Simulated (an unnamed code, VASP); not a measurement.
## BN: VASP beside the unnamed code

```
CELL_PARAMETERS angstrom
2.54119 0.00000 0.00000
-1.27060 2.20074 0.00000
0.00000 0.00000 4.20383
ATOMIC_POSITIONS crystal
B 0.66667 0.33333 0.99978
B 0.33333 0.66667 0.49978
N 0.66667 0.33333 0.62522
N 0.33333 0.66667 0.12522
```

Measurements of this composition are mostly on another form, of space group No. 194.

Alike in both runs: functional r2SCAN; dispersion rVV10; k mesh 12 × 12 × 6; occupations gaussian, width 0.02 eV; no spin polarisation.

The unnamed code relaxed the structure, and its values are those at the end. VASP's run is a single point on that final structure, the one shown.

|  | VASP | unnamed code |
| --- | --- | --- |
| version | VASP 6.6.1 | unnamed code |
| potentials or method | VASP PAW PBE potentials, release 64 (B, N) | scalar-relativistic, plane waves, PAW |
| plane-wave cutoff (eV) | 520 | 500 |
| valence electrons in the cell | 16 | 16 |

```tsv
	VASP	unnamed code	unnamed code less VASP
gap on the k mesh at the Fermi level (eV)	5.66	5.68	+0.027
least direct gap on the mesh (eV)	8.98	9.00	+0.019
pressure (GPa)	1.5	0.0	-1.45
```

Caveats: the PAW data sets were made with another functional, which shifts forces and pressure a little (VASP). A k mesh can miss the band edges. r2SCAN opens gaps a little over a GGA but as a rule still falls short of measured ones.

Time and hardware:

|  | VASP | unnamed code |
| --- | --- | --- |
| wall time | not given | 82 s |
| run on | 1 core | 2 threads |
| processor | Intel Xeon 6975P-C (Granite Rapids) | AMD EPYC (Zen 3) |
| launch command | `mpirun -np 1 vasp_std > vasp.out` | `dft run input.yaml --threads 2 --pin off --max-ram 5120MiB --backend cpu --events-out ev --progress --plain --runs-dir out` |

Each time is that of a single run on a host shared with other jobs, which can slow it. The unnamed code's time covers its whole relaxation, of 6 steps. The unnamed code was a development build. These times show the scale of the cost.
